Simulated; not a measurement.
**Energy, volume and coordination in PbBrF**

Theory: DFT PBE, scalar-relativistic, plane waves, PAW. Settings: cutoff 420 eV, Γ-centred meshes spaced at most about 0.3 Å⁻¹ (2π included), Gaussian smearing. No spin polarisation.

Temperature and zero-point effects are left out. Rows are sorted by volume; energies count from the lowest form computed. Coordination counts Br or F atoms around Pb (for each partner element, those within 1.25 times its shortest distance or 1.15 times the sum of covalent radii, where it is the nearest in units of that sum or under 1.3; a plus sign parts groups by distance over the sum of covalent radii; the shortest distance is added where it exceeds 1.18 times the sum of covalent radii).

```csv
row,form,source,atoms,coordination,V (Å³/atom),gap on mesh (eV),ΔE (meV/atom)
1,P-6m2,invented,3,Pb 9 from 2.5 Å,24.1,2.82,?
2,P4/nmm,COD,6,Pb 8 from 2.6 Å,24.2,2.68,0
3,P6_3mc,invented,6,Pb 7,27.2,3.24,53
4,Immm,invented,6,Pb 4,28.2,2.93,150
5,Pmmn,invented,6,Pb 2+4,33.5,3.01,89
```

The cell of row 1:

```cif
data_structure
_symmetry_space_group_name_H-M 'P-6m2'
_symmetry_Int_Tables_number 187
_cell_length_a 4.2798
_cell_length_b 4.2798
_cell_length_c 4.5599
_cell_angle_alpha 90.000
_cell_angle_beta 90.000
_cell_angle_gamma 120.000
_cell_volume 72.33
loop_
_atom_site_label
_atom_site_type_symbol
_atom_site_symmetry_multiplicity
_atom_site_Wyckoff_symbol
_atom_site_fract_x
_atom_site_fract_y
_atom_site_fract_z
_atom_site_occupancy
Pb1 Pb 1 b 0.00000 0.00000 0.50000 1
Br1 Br 1 c 0.33333 0.66667 0.00000 1
F1 F 1 f 0.66667 0.33333 0.50000 1
```

**Question.** Estimate the missing energy, and say where the row ranks.

**Answer.** 63 meV/atom, which puts it above row 3 and below row 5. Counting Br or F atoms around Pb, row 1 has Pb 9 from 2.5 Å and the lowest form (row 2) has Pb 8 from 2.6 Å.

The lowest form is a structure that the Crystallography Open Database (COD) lists.

Weakly bound directions are ill-defined at this level, which has no dispersion term (P4/nmm, Pmmn, Immm), and this can change margins and order among such cells. Spin–orbit coupling, which can matter for Pb, is left out. Kohn–Sham gaps at this level usually fall short of measured ones. The missing spin–orbit coupling can work the other way here. Cells relaxed within their symmetry can be saddle points. Some structure types and database cells were kept out of the candidates from the start, so a known form may be missing.
